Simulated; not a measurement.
# CrIr3 (Pm-3m): equation of state

Aim: energy against volume of CrIr3 in PBE, for its equilibrium volume and stiffness.

Program: an electronic-structure code. These are calculated values, not measurements. Logs are shortened: lines on timing, memory, paths and dates and some standing lists are left out, and cuts for length are marked.

## 1. Starting point

Symmetry: Pm-3m, No. 221, cubic system. The conventional cell has a = 3.814 Å, b = 3.814 Å, c = 3.814 Å, α = 90.00°, β = 90.00°, γ = 90.00°. Ir (site symmetry 4/mmm) has 8 Ir at 2.70 Å and 4 Cr at 2.70 Å as nearest neighbours. Around Cr (site symmetry m-3m) lie 12 Ir at 2.70 Å.

The cell comes from a database or a generator and needn't be the stable form of this composition.

## 2. Single point, PBE, collinear spin, ferromagnetic start, 13.04 Å³/atom (volume scaled by 0.94)

File input.yaml:

```yaml
crystal:
  lattice:
    - [3.7362760268, 0.0, 0.0]
    - [0.0, 3.7362760268, 0.0]
    - [0.0, 0.0, 3.7362760268]
  atoms:
    - { symbol: Ir, position: [0.5, 0.0, 0.5], spin: 0.6 }
    - { symbol: Ir, position: [0.5, 0.5, 0.0], spin: 0.6 }
    - { symbol: Ir, position: [0.0, 0.5, 0.5], spin: 0.6 }
    - { symbol: Cr, position: [0.0, 0.0, 0.0], spin: 3.0 }
hamiltonian:
  xc: pbe
  pseudopotentials: { kind: paw }
magnetization:
  spin_polarized: true
kpoints:
  mp_grid: { grid: [7, 7, 7] }
scf:
  occupations: { method: fermi_dirac, width: 0.05 }
output:
  forces: true
  stress: true
  eigenvalues: true
```

Potentials or basis: built-in PAW.

Run with:

```bash
dft run input.yaml --threads 2 --pin off --max-ram 5120MiB --backend cpu --events-out ev --progress --plain --runs-dir out
```

What it wrote:

```text
Warning: RAYON_NUM_THREADS=2 ignored (pool sized by the plan → 2); use --threads N
Engine: dft, aarch64-unknown-linux-gnu
Pseudopotentials: kind: paw
Pseudopotential: Ir, paw, valence charge 17, recommended cutoff 420 eV (normal), Ir.paw
Pseudopotential: Cr, paw, valence charge 14, recommended cutoff 420 eV (normal), Cr.paw
Functional definition: PBE
  parameter kappa = 0.804
  parameter beta = 0.06672455060314922
  exchange = pbe_x(kappa = kappa, mu = beta*pi^2/3)
  correlation = pbe_c(beta = beta)
Crystal: 4 atoms, lattice volume = 52.158 Å³
Basis set: ecut = 420 eV, 1021 PW (Γ), exchange–correlation on 50×50×50 points (8 copies of the dense FFT grid, shifted against one another)
Bands: 42, of which v1, the nominal top of the filled ones, is band 33 counted from 1 (32 counted from 0)
Symmetry: 48 space group operations
Space group: Pm-3m (ITA 221), of the structure as read, at distance tolerance 3.7e-5 Å
Magnetic group: BNS 221.92 (UNI 1594), of the structure as read, at distance tolerance 3.7e-5 Å
k-points: 20 of 343
Non-local potential: Ir, projectors of the file, l = 0: 3, l = 1: 2, l = 2: 2, l = 3: 1
Non-local potential: Cr, projectors of the file, l = 0: 3, l = 1: 2, l = 2: 3, l = 3: 1
PAW form: soft (Blöchl's): semilocal exchange-correlation on the pseudo side does not see the compensation charge
PAW one-centre angular grid: Ir, 590 points (default); XC on 64 Gauss nodes
PAW one-centre angular grid: Cr, 590 points (default); XC on 64 Gauss nodes
Initial density: superposition of atomic densities (chi_scale 0.1, normalization cell, long waves kept (reshape's long-wave potential 0.00 eV rms))
Starting moments: Σ|m| = 4.8 μB on 4 of 4 sites
Initial wavefunctions: pseudopotential atomic-orbital guess
Functional: x = pbe(κ = 0.804, μ = 0.2195149727645171), c = pbe(β = 0.06672455060314922)
SCF iter   1: F=—  HF=-39186.515063 eV  |F-HF|=—  |Δ(HF+E_count)|=         —  Δρ=1.11e-1 (↑1.11e-1 ↓4.86e-2)  dr2=4.33e0  dr2_m=2.34e0  M=0.961 μB ∫|m|=1.526 μB  β_m=0.30  ethr=3.10e-3  ⟨swp⟩=5.7  Hψ=5505  notcnv=0  defer=7
Mixer restart at iter 1: flushing history
preconditioner: auto → Kerker (q_TF=auto, 2.830 Å⁻¹)  [metal: Δε(μ)=0.063 eV  Ē_g=8.179 eV  σ=0.050 eV  W_gap=0.31  n_scr=18 (ndim 8)  ℏωp=29.5 eV  f_vac=0.000  D(μ)=2.43/eV (n_scr^D=18)]
spin=Collinear: Kerker preconditioning applied to the charge; magnetization (m = ρ↑ − ρ↓) channel mixes plain (no charge-response kernel on spin).
SCF iter   2: F=—  HF=-39184.853835 eV  |F-HF|=—  |Δ(HF+E_count)|=    1.66e0  Δρ=6.67e-2 (↑6.67e-2 ↓3.33e-2)  dr2=1.67e0  dr2_m=8.91e-1  M=1.024 μB ∫|m|=1.742 μB  β_m=0.52  ethr=3.10e-3  ⟨swp⟩=2.2  Hψ=2477  notcnv=0  defer=72
SCF iter   3: F=—  HF=-39184.249691 eV  |F-HF|=—  |Δ(HF+E_count)|=   6.04e-1  Δρ=1.03e-2 (↑1.03e-2 ↓8.48e-3)  dr2=7.89e-2  dr2_m=2.02e-2  M=1.067 μB ∫|m|=1.989 μB  β_m=0.59  ethr=2.58e-3  ⟨swp⟩=2.0  Hψ=2578  notcnv=0  defer=74
SCF iter   4: F=—  HF=-39184.332280 eV  |F-HF|=—  |Δ(HF+E_count)|=   8.26e-2  Δρ=4.43e-3 (↑3.72e-3 ↓4.43e-3)  dr2=1.32e-2  dr2_m=4.04e-3  M=1.069 μB ∫|m|=2.066 μB  β_m=0.79  ethr=1.21e-4  ⟨swp⟩=2.2  Hψ=2469  notcnv=0  defer=71
SCF iter   5: F=—  HF=-39184.345147 eV  |F-HF|=—  |Δ(HF+E_count)|=   1.29e-2  Δρ=2.43e-3 (↑2.43e-3 ↓6.77e-4)  dr2=2.26e-3  dr2_m=7.67e-4  M=1.074 μB ∫|m|=2.113 μB  β_m=0.90  ethr=2.04e-5  ⟨swp⟩=2.0  Hψ=2710  notcnv=0  defer=71
SCF iter   6: F=—  HF=-39184.345843 eV  |F-HF|=—  |Δ(HF+E_count)|=   6.96e-4  Δρ=9.93e-4 (↑9.93e-4 ↓1.75e-4)  dr2=7.31e-4  dr2_m=9.98e-5  M=1.075 μB ∫|m|=2.120 μB  β_m=0.95  ethr=3.47e-6  ⟨swp⟩=2.0  Hψ=2680  notcnv=0  defer=71
SCF iter   7: F=—  HF=-39184.345743 eV  |F-HF|=—  |Δ(HF+E_count)|=   9.95e-5  Δρ=1.73e-4 (↑1.73e-4 ↓1.46e-4)  dr2=6.12e-5  dr2_m=1.69e-7  M=1.073 μB ∫|m|=2.116 μB  β_m=0.97  ethr=1.13e-6  ⟨swp⟩=2.0  Hψ=2464  notcnv=0  defer=71
SCF iter   8: F=—  HF=-39184.345756 eV  |F-HF|=—  |Δ(HF+E_count)|=   1.26e-5  Δρ=8.06e-5 (↑8.06e-5 ↓6.11e-5)  dr2=1.31e-5  dr2_m=6.87e-8  M=1.073 μB ∫|m|=2.118 μB  β_m=0.99  ethr=9.41e-8  ⟨swp⟩=1.6  Hψ=1796  notcnv=0  defer=71
SCF iter   9: F=—  HF=-39184.345756 eV  |F-HF|=—  |Δ(HF+E_count)|=   2.05e-7  Δρ=1.37e-5 (↑1.37e-5 ↓7.41e-6)  dr2=3.52e-7  dr2_m=5.67e-9  M=1.073 μB ∫|m|=2.119 μB  β_m=0.99  ethr=2.01e-8  ⟨swp⟩=1.9  Hψ=1998  notcnv=0  defer=71
SCF iter  10: F=—  HF=-39184.345756 eV  |F-HF|=—  |Δ(HF+E_count)|=   2.12e-8  Δρ=7.08e-6 (↑7.08e-6 ↓3.02e-6)  dr2=7.36e-8  dr2_m=2.16e-9  M=1.073 μB ∫|m|=2.119 μB  β_m=1.00  ethr=5.41e-10  ⟨swp⟩=1.6  Hψ=1799  notcnv=0  defer=71
SCF iter  11: F=-39184.345756 eV  HF=-39184.345756 eV  |F-HF|=7.12e-9  |Δ(HF+E_count)|=   4.15e-9  Δρ=2.07e-6 (↑2.07e-6 ↓1.08e-6)  dr2=7.40e-9  dr2_m=1.28e-10  M=1.073 μB ∫|m|=2.119 μB  ethr=1.13e-10  ⟨swp⟩=7.0  Hψ=5303  notcnv=0
SCF 1 converged in 11 iterations: F = -39184.345756 eV  dr2 = 7.40e-9
SCF converged after 11 iterations
Magnetization: 1.0731 μB (33.0366 up, 31.9634 down)
Absolute magnetization: 2.1185 μB (∫|ρ↑−ρ↓|, with the PAW one-centre terms)
Spin contamination: 0.2508 ħ² per cell (⟨S²⟩ above its minimum at these occupations)
Per-site moments (μB) at R_I (Å): [(-0.1560024067955785, 1.089802772410692), (-0.15600240679557803, 1.089802772410692), (-0.15600240679557859, 1.089802772410692), (1.510886708848708, 1.089802772410692)]
Free energy (F): -39184.345756 eV
Harris-Foulkes:  -39184.345756 eV  (|F-HF|=7.12e-9)
Internal energy: -39184.327163 eV  (E = F + TS)
E sigma→0 (E₀):  -39184.336460 eV
Entropy (-TS):   -0.018593 eV (-4.648 meV/atom)
Fermi energy:    25.430554 eV
--- Per-component energies (eV) ---
  E_band       = -330.949227
  E_kinetic    = 2219.860465
  E_local      = -4224.471815  (includes V_loc(G=0)·N_el)
  E_nonlocal   = 297.192260
  E_hartree    = 1698.192990
  E_xc         = -947.771135
  E_vxc        = -1084.146782  (∫ρ·V_xc dr)
  E_paw        = -28865.977887  (= ΣΔE_a)
  E_vpaw       = -935.770936  (= ΣTr[D̂ρ^β])
  E_aug_tail   = 0.000495  (compensation charges beyond the density's cutoff)
  E_ewald      = -9361.352535
  E_smearing   = -0.018593  (= −TS)
  E_closure    = -0.000000  (closes the sum)
  Σ components = -39184.345756   (vs F -39184.345756, Δ=0.00e0)
--- Forces (eV/Å), atoms counted from 1 ---
  atom   1  Ir     0.00000000    -0.00000000    -0.00000000
  atom   2  Ir     0.00000000    -0.00000000     0.00000000
  atom   3  Ir     0.00000000    -0.00000000    -0.00000000
  atom   4  Cr    -0.00000000    -0.00000000    -0.00000000
  max |Σ_I F_I| component: 1.86e-28 eV/Å
--- Stress (GPa, compression-positive) ---
       24.212438       0.000000       0.000000
        0.000000      24.212438       0.000000
        0.000000       0.000000      24.212438
  P = ⅓ Tr σ = 24.2124 GPa (242.124 kbar)
--- Band table (eV; the first three rows and the last of 40) ---
  k-point 0 ↑: bands = ["-67.2686", "-67.1721", "-67.1721", "-47.2887", "-24.4929", "-24.4929", "-24.4929", "-24.0243", "-24.0243", "-24.0243", "-23.7917", "-23.7917", "-23.7917", "-18.6272", "-18.6272", "-18.6272", "14.6075", "17.3004", "18.0957", "18.0957", "18.3846", "18.3846", "18.3846", "22.3085", "22.3085", "22.3085", "24.7779", "24.7779", "26.5133", "26.5133", "26.9425", "27.0300", "27.0300", "27.0300", "27.6155", "27.6155", "27.6155", "27.6189", "27.6189", "27.6189", "36.6491", "36.6491"]
  k-point 1 ↑: bands = ["-67.2643", "-67.1764", "-67.1721", "-47.2887", "-24.4731", "-24.4731", "-24.4601", "-24.0307", "-24.0307", "-24.0264", "-23.8285", "-23.8056", "-23.8056", "-18.6321", "-18.6289", "-18.6289", "14.9189", "17.5190", "18.2117", "18.3621", "18.5061", "18.5968", "18.5968", "22.0854", "22.4411", "22.4411", "24.5171", "24.8596", "25.3959", "25.3959", "26.1494", "26.3041", "26.5193", "26.6291", "26.8470", "26.8470", "27.0289", "27.6167", "29.7128", "29.7128", "36.0847", "36.2534"]
  k-point 2 ↑: bands = ["-67.2529", "-67.1877", "-67.1721", "-47.2888", "-24.4220", "-24.4220", "-24.3674", "-24.0523", "-24.0523", "-24.0312", "-23.9304", "-23.8360", "-23.8360", "-18.6429", "-18.6328", "-18.6328", "15.7829", "18.0793", "18.4704", "18.8402", "19.0853", "19.2185", "19.2185", "21.5326", "22.7119", "22.7119", "23.6631", "23.6631", "23.7868", "24.4459", "25.0920", "25.3166", "25.3329", "25.8665", "25.8665", "26.2460", "27.0270", "27.6194", "31.9117", "31.9117", "35.4335", "35.5903"]
  k-point 19 ↓: bands = ["-67.2912", "-67.2864", "-67.2864", "-45.6798", "-24.8249", "-24.4907", "-24.4890", "-24.4890", "-23.9692", "-23.9692", "-23.9020", "-23.9020", "-23.9013", "-17.0563", "-17.0535", "-17.0535", "17.6371", "17.8654", "17.8654", "18.0658", "21.2702", "21.2702", "21.5433", "21.9241", "22.3795", "22.3795", "23.2101", "23.2101", "24.1536", "24.3587", "24.3587", "24.7892", "26.8903", "27.0268", "27.0268", "27.4094", "27.4094", "27.9072", "28.0023", "28.0023", "33.3528", "33.3528"]
```

Run time: 4 s. Hardware: 2 threads of Arm Neoverse V2, shared host; peak memory 0.39 GiB.

Results:

| Quantity | Value |
| --- | --- |
| Free energy | -39184.3458 eV |
| Pressure | 24.2 GPa |
| Band gap on the k mesh | none (metal or under the smearing width) |
| Net moment | 1.07 μB per cell |
| Absolute moment | 2.12 μB per cell |
| Site moments | Ir -0.16; Cr +1.51 μB |

Caveat: the starting moments weren't kept.

## 3. Single point, PBE, collinear spin, ferromagnetic start, 13.32 Å³/atom (volume scaled by 0.96)

input.yaml: that of step 2 with these lines changed.

```diff
@@ -2,5 +2,5 @@
   lattice:
-    - [3.7362760268, 0.0, 0.0]
-    - [0.0, 3.7362760268, 0.0]
-    - [0.0, 0.0, 3.7362760268]
+    - [3.7625886967, 0.0, 0.0]
+    - [0.0, 3.7625886967, 0.0]
+    - [0.0, 0.0, 3.7625886967]
   atoms:
```

Potentials or basis: built-in PAW.

Run with:

```bash
dft run input.yaml --threads 2 --pin off --max-ram 5120MiB --backend cpu --events-out ev --progress --plain --runs-dir out
```

Run time: 3.6 s. Hardware: 2 threads of Arm Neoverse V2, shared host; peak memory 0.39 GiB.

The run converged. Its results:

```yaml
Free_energy: -39184.4831 eV
Pressure: 15.6 GPa
Band_gap_on_the_k_mesh: none (metal or under the smearing width)
Net_moment: 1.08 μB per cell
Absolute_moment: 2.23 μB per cell
Site_moments: Ir -0.17; Cr +1.57 μB
```

Caveat: the starting moments weren't kept.

## 4. Single point, PBE, collinear spin, ferromagnetic start, 13.59 Å³/atom (volume scaled by 0.98)

input.yaml: that of step 3 with these lines changed.

```diff
@@ -2,5 +2,5 @@
   lattice:
-    - [3.7625886967, 0.0, 0.0]
-    - [0.0, 3.7625886967, 0.0]
-    - [0.0, 0.0, 3.7625886967]
+    - [3.7885384043, 0.0, 0.0]
+    - [0.0, 3.7885384043, 0.0]
+    - [0.0, 0.0, 3.7885384043]
   atoms:
@@ -23 +23,5 @@
   eigenvalues: true
+  write_density: true
+  write_potential: true
+  elf: true
+  volumetric_format: npy
```

Run with:

```bash
dft run input.yaml --threads 2 --pin off --max-ram 5120MiB --backend cpu --events-out ev --progress --plain --runs-dir out
```

Wall time 4.4 s (2 threads of Arm Neoverse V2, shared host); peak memory 0.4 GiB.

The run converged. Its results:

- Free energy: -39184.5644 eV
- Pressure: 8.0 GPa
- Band gap on the k mesh: none (metal or under the smearing width)
- Net moment: 1.09 μB per cell
- Absolute moment: 2.35 μB per cell
- Site moments: Ir -0.19; Cr +1.64 μB

Caveat: the starting moments weren't kept.

## 5. Single point, PBE, collinear spin, ferromagnetic start, 13.87 Å³/atom

input.yaml: that of step 4 with these lines changed.

```diff
@@ -2,5 +2,5 @@
   lattice:
-    - [3.7885384043, 0.0, 0.0]
-    - [0.0, 3.7885384043, 0.0]
-    - [0.0, 0.0, 3.7885384043]
+    - [3.8141374133, 0.0, 0.0]
+    - [0.0, 3.8141374133, 0.0]
+    - [0.0, 0.0, 3.8141374133]
   atoms:
```

Run with:

```bash
dft run input.yaml --threads 2 --pin off --max-ram 5120MiB --backend cpu --events-out ev --progress --plain --runs-dir out
```

It took 4.4 s on 2 threads of Arm Neoverse V2, shared host; peak memory 0.4 GiB.

Results (log left out):

```yaml
Free_energy: -39184.5962 eV
Pressure: 1.3 GPa
Band_gap_on_the_k_mesh: none (metal or under the smearing width)
Net_moment: 1.10 μB per cell
Absolute_moment: 2.48 μB per cell
Site_moments: Ir -0.21; Cr +1.70 μB
```

Caveat: the starting moments weren't kept.

## 6. Single point, PBE, collinear spin, ferromagnetic start, 14.15 Å³/atom (volume scaled by 1.02)

input.yaml: that of step 5 with these lines changed.

```diff
@@ -2,5 +2,5 @@
   lattice:
-    - [3.8141374133, 0.0, 0.0]
-    - [0.0, 3.8141374133, 0.0]
-    - [0.0, 0.0, 3.8141374133]
+    - [3.8393973376, 0.0, 0.0]
+    - [0.0, 3.8393973376, 0.0]
+    - [0.0, 0.0, 3.8393973376]
   atoms:
```

Potentials or basis: built-in PAW.

Run with:

```bash
dft run input.yaml --threads 2 --pin off --max-ram 5120MiB --backend cpu --events-out ev --progress --plain --runs-dir out
```

Run time: 4.6 s. Hardware: 2 threads of Arm Neoverse V2, shared host; peak memory 0.4 GiB.

Results (log left out):

```
Free energy            : -39184.5841 eV
Pressure               : -4.6 GPa
Band gap on the k mesh : none (metal or under the smearing width)
Net moment             : 1.12 μB per cell
Absolute moment        : 2.62 μB per cell
Site moments           : Ir -0.23; Cr +1.78 μB
```

Caveat: the starting moments weren't kept.

## 7. Single point, PBE, collinear spin, ferromagnetic start, 14.43 Å³/atom (volume scaled by 1.04)

input.yaml: that of step 6 with these lines changed.

```diff
@@ -2,5 +2,5 @@
   lattice:
-    - [3.8393973376, 0.0, 0.0]
-    - [0.0, 3.8393973376, 0.0]
-    - [0.0, 0.0, 3.8393973376]
+    - [3.8643291877, 0.0, 0.0]
+    - [0.0, 3.8643291877, 0.0]
+    - [0.0, 0.0, 3.8643291877]
   atoms:
@@ -23,5 +23 @@
   eigenvalues: true
-  write_density: true
-  write_potential: true
-  elf: true
-  volumetric_format: npy
```

Run with:

```bash
dft run input.yaml --threads 2 --pin off --max-ram 5120MiB --backend cpu --events-out ev --progress --plain --runs-dir out
```

Run time: 3.8 s. Hardware: 2 threads of Arm Neoverse V2, shared host; peak memory 0.4 GiB.

The run converged. Its results:

| Property | Result |
| --- | --- |
| Free energy | -39184.5334 eV |
| Pressure | -9.9 GPa |
| Band gap on the k mesh | none (metal or under the smearing width) |
| Net moment | 1.13 μB per cell |
| Absolute moment | 2.75 μB per cell |
| Site moments | Ir -0.25; Cr +1.85 μB |

Caveat: the starting moments weren't kept.

## 8. Single point, PBE, collinear spin, ferromagnetic start, 14.70 Å³/atom (volume scaled by 1.06)

input.yaml: that of step 7 with these lines changed.

```diff
@@ -2,5 +2,5 @@
   lattice:
-    - [3.8643291877, 0.0, 0.0]
-    - [0.0, 3.8643291877, 0.0]
-    - [0.0, 0.0, 3.8643291877]
+    - [3.8889434131, 0.0, 0.0]
+    - [0.0, 3.8889434131, 0.0]
+    - [0.0, 0.0, 3.8889434131]
   atoms:
@@ -23 +23,5 @@
   eigenvalues: true
+  write_density: true
+  write_potential: true
+  elf: true
+  volumetric_format: npy
```

Run with:

```bash
dft run input.yaml --threads 2 --pin off --max-ram 5120MiB --backend cpu --events-out ev --progress --plain --runs-dir out
```

Wall time 4.7 s (2 threads of Arm Neoverse V2, shared host); peak memory 0.4 GiB.

Results (log left out):

```
Free energy            : -39184.4485 eV
Pressure               : -14.5 GPa
Band gap on the k mesh : none (metal or under the smearing width)
Net moment             : 1.14 μB per cell
Absolute moment        : 2.89 μB per cell
Site moments           : Ir -0.27; Cr +1.92 μB
```

Caveat: the starting moments weren't kept.

## 9. Equation of state, PBE, collinear spin, ferromagnetic start

Potentials or basis: built-in PAW.

This step only gathers the single runs of the series.

Results:

| Property | Result |
| --- | --- |
| Equilibrium volume | 13.93 Å³/atom |
| Bulk modulus | 309 GPa |
| Pressure derivative of the bulk modulus | 5.2 |

Energy against volume, from the lowest point:
```tsv
volume (Å³/atom)	energy (meV/atom)
13.039	62.62
13.317	28.28
13.594	7.95
13.872	0.00
14.149	3.03
14.427	15.70
14.704	36.93
```

Spin-orbit coupling is left out, which matters for the levels of Ir.
